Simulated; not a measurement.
**Epitaxial strain in YHg: moduli and critical thickness**

These are results of DFT PBEsol, scalar-relativistic, plane waves, PAW, not measurements. (420 eV cutoff, 14×14×14 k-mesh, Gaussian smearing of 0.10 eV, no spin polarisation)

The relaxed crystal:

```
CELL_PARAMETERS angstrom
3.66599 0.00000 0.00000
0.00000 3.66599 0.00000
0.00000 0.00000 3.66599
ATOMIC_POSITIONS crystal
Y 0.50000 0.50000 0.50000
Hg 0.00000 0.00000 0.00000
```

The a-b plane is strained alike in both directions, as on a substrate, while c and the atoms relax within the symmetry that the strain leaves. Stress is positive in compression; energies are free energies at the smearing used, per atom. In a metal the modulus and the response of c depend on the k mesh and the smearing, and in simple metals such as Al they can be off by tens of per cent.

Spin–orbit coupling is left out, which can shift energies with elements as heavy as these.

| strain (%) | c (Å) | σ in plane (GPa) | ΔE (meV/atom) |
| --- | --- | --- | --- |
| -6.0 | 4.0158 | 3.07 | 37.66 |
| -4.0 | 3.8777 | 2.72 | 18.31 |
| -2.0 | 3.7640 | 1.53 | 4.99 |
| +0.0 | 3.6660 | -0.01 | 0.00 |
| +2.0 | 3.5811 | -1.80 | 5.57 |
| +4.0 | 3.4890 | -3.23 | 21.07 |
| +6.0 | 3.4138 | -4.83 | 45.49 |

Get the biaxial modulus twice, from the stresses and from the energies of the innermost pair.

From stress: M = −Δσ/Δε = (1.53 − (-1.80)) / 0.040 = 83 GPa. Two in-plane directions each store σε/2, so the energy density is Mε²: M = (mean ΔE)/(V ε²) = 5.28 meV / (24.635 Å³ × 0.020²) × 0.16022 GPa Å³/meV = 86 GPa. The two differ by 3 %: energies of a few meV carry noise.

How well does Mε², with M from the stresses, predict the outermost points?

46.1 meV predicted against 37.7 computed at -6.0 %; 46.1 meV predicted against 45.5 computed at +6.0 %. The departures hold terms beyond second order and the noise of the energies.

How does c respond, and up to what thickness can a film with 1 % or 2 % misfit stay coherent on a thick substrate?

c answers with ε_c = −1.25 ε. In an isotropic solid that ratio is 2ν/(1 − ν), so ν = r/(2 + r) = 0.38. A film of thickness h stores Mε²h per area, 8.3 mJ/m² per nm at 1 %. The Matthews–Blakeslee balance for pure edge misfit dislocations, h = b/(8πf(1 + ν)) × (ln(h/b) + 1), with b taken as the in-plane vector a = 3.67 Å, solved by iteration, gives 3.4 nm at f = 1 % and 1.1 nm at 2 %. This is an isotropic estimate in which the moduli cancel; the real Burgers vector, glide system, anisotropy and slow kinetics can shift it by a factor of a few, mostly upward.

Wall times with 2 atoms in the input, where recorded: PBEsol single point, 4.2 s; PBEsol cell relaxation (6 runs), 45 to 62 s each. They ran on one thread of Arm Neoverse V2. Launch command: `dft run input.yaml --threads 1 --pin off --max-ram 2560MiB --backend cpu --events-out ev --progress --plain --runs-dir out`. The times give a sense of scale, and aren't a controlled comparison. The hosts were shared with other jobs. The program was a development build.
